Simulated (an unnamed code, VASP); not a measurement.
# NiH in VASP and in the unnamed code

```
Ni H
1.0
     0.00000    1.86099    1.86099
     1.86099    0.00000    1.86099
     1.86099    1.86099    0.00000
Ni H
1 1
Direct
  0.00000 0.00000 0.00000
  0.50000 0.50000 0.50000
```

The cell comes from a database or a generator and needn't be the stable form of this composition.

Alike in both runs: functional PBE; k mesh 20 × 20 × 20; occupations gaussian, width 0.1 eV; no spin polarisation.

The unnamed code relaxed the structure, and its values are those at the end. VASP's run is a single point on that final structure, the one shown.

|  | VASP | unnamed code |
| --- | --- | --- |
| version | VASP 6.6.1 | unnamed code |
| potentials or method | VASP PAW PBE potentials, release 64 (Ni, H) | scalar-relativistic, plane waves, PAW |
| plane-wave cutoff (eV) | 520 | 420 |
| valence electrons in the cell | 11 | 19 |

VASP gave:

* gap on the k mesh at the Fermi level (eV): none
* pressure (GPa): -0.9

Task: Which values does the unnamed code return?

Result: gap on the k mesh at the Fermi level (eV): none; pressure (GPa): 0.0.

A gap of «none» marks a metal or a gap that the smearing closes. The two sets of potentials don't hold the same shells in valence.

Spin polarisation is off, so any magnetic state and its effect on volume and gap are missing.
